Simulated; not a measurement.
This input for MnSb was spoiled on purpose:

```yaml
crystal:
  lattice:
    - [4.099136695615, 0.0, 0.0]
    - [-2.049568347807, 3.549956511987, 0.0]
    - [0.0, 0.0, 5.5942496177]
  atoms:
    - { symbol: Mn, position: [0.0, 0.0, 0.0], spin: 3.5, spin_axis: [0.0, 0.0, 1.0] }
    - { symbol: Mn, position: [0.0, 0.0, 0.5], spin: 3.5, spin_axis: [0.0, 0.0, 1.0] }
    - { symbol: Sb, position: [0.3333333333333, 0.6666666666667, 0.25] }
    - { symbol: Sb, position: [0.6666666666667, 0.3333333333333, 0.75] }
basis:
  ecutwfc: 420
  ecutrho_ratio: 4
kpoints:
  mp_grid: { grid: [10, 10, 6] }
hamiltonian:
  xc: pbe
scf:
  occupations: { method: gaussian, width: 0.05 }
  max_iter: [1, 2]
output:
  forces: true
  stress: true
magnetization:
  noncollinear: true
  spin_orbit: true
```

Launched as:
```sh
dft run input.yaml --threads 4 --pin off --max-ram 7168MiB --backend cpu --events-out ev --progress --plain --runs-dir out
```

Task: What is wrong with it?

Result: A value of the wrong type. Against the sound input: scf.max_iter: [1, 2].

What the program printed:

```
Error: YAML parse error: error: line 20 column 13: expected string scalar
  --> <input>:20:13
   |
```

The input was refused before any iteration. Cost: 0.02 s on 4 threads of Arm Neoverse V2, on a shared host, peak memory 0.022 GiB. The run before the change (PBE with spin–orbit coupling, 420 eV, 10×10×6 mesh) gave:

| run | P (GPa) | gap on the mesh (eV) | cell moment (μB) | largest force component (eV/Å) |
| --- | --- | --- | --- | --- |
| sound | 0.0 | metal | 6.42 | 0.000 |

The two runs also differ in their start: the sound one had the moments 3.33, 3.33, 0.00, 0.00 μB typed, and went on from the state of an earlier run.

The chain of runs began from a cell as deposited in COD, expanded in volume.

Of that run: No antiparallel order was tried.
